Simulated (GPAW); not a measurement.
Runs of GPAW 26.7.0 on NbIr. It takes space group P4/mmm (No. 123, tetragonal). The conventional cell has a = 2.850 Å, b = 2.850 Å, c = 3.861 Å, α = 90.00°, β = 90.00°, γ = 90.00°. Ir (site symmetry 4/mmm) has 8 Nb at 2.79 Å and 4 Ir at 2.85 Å as nearest neighbours. Around Nb (site symmetry 4/mmm) lie 8 Ir at 2.79 Å and 4 Nb at 2.85 Å. 

```tsv
level	potentials or basis	older calculator (legacy_gpaw)	eigensolver	gap on the mesh (eV)	pressure (GPa)
revPBE	the program's PAW data sets (release 1.2.1) made for this functional, pw	-	-	none	(a)
LDA	the program's PAW data sets (release 1.2.1) made for this functional, pw	-	-	none	-8.9
SCAN	GPAW PAW data sets (gpaw-data 1.2.1), pw	-	-	none	-3.5
RPBE	the program's PAW data sets (release 1.2.1) made for this functional, pw	-	-	none	8.9
PW91	PAW data sets generated in the run's folder for this functional, pw	-	-	none	5.3
optB88-vdW	GPAW PAW data sets (gpaw-data 1.2.1), pw	yes	-	none	-
r2SCAN	GPAW PAW data sets (gpaw-data 1.2.1), pw	-	-	none	(b)
BLYP	PAW data sets generated in the run's folder for this functional, pw	-	davidson	none	15.6
```

Alike in all rows: task single point; no spin polarisation; cell as given; k mesh 9 × 9 × 7; cutoff (eV) 600; smearing fermi-dirac 0.05 eV.

Task: Fill in the values left out.

Result: (a) 7.8; (b) 2.9.

Caveats: the PAW data sets were made with another functional, which shifts forces and pressure a little (some runs).

A k mesh can miss the band edges, and the runs leave out spin-orbit coupling on Ir, Nb.

A gap of «none» marks a metal or a gap under the smearing width.

Runs at the PBE level aren't shown here.

Timing: 8 timed runs behind this (inputs of 2 atoms) took 40 s to 2.6 min of wall time each (median 44 s), on one thread of Arm Neoverse V1. For example: optB88-vdW single point, 40 s; LDA single point, 41 s; revPBE single point, 43 s; BLYP single point, 44 s; r2SCAN single point, 2.4 min; SCAN single point, 2.6 min. This isn't a like-for-like benchmark. The hosts were shared with other jobs, which can slow a run.
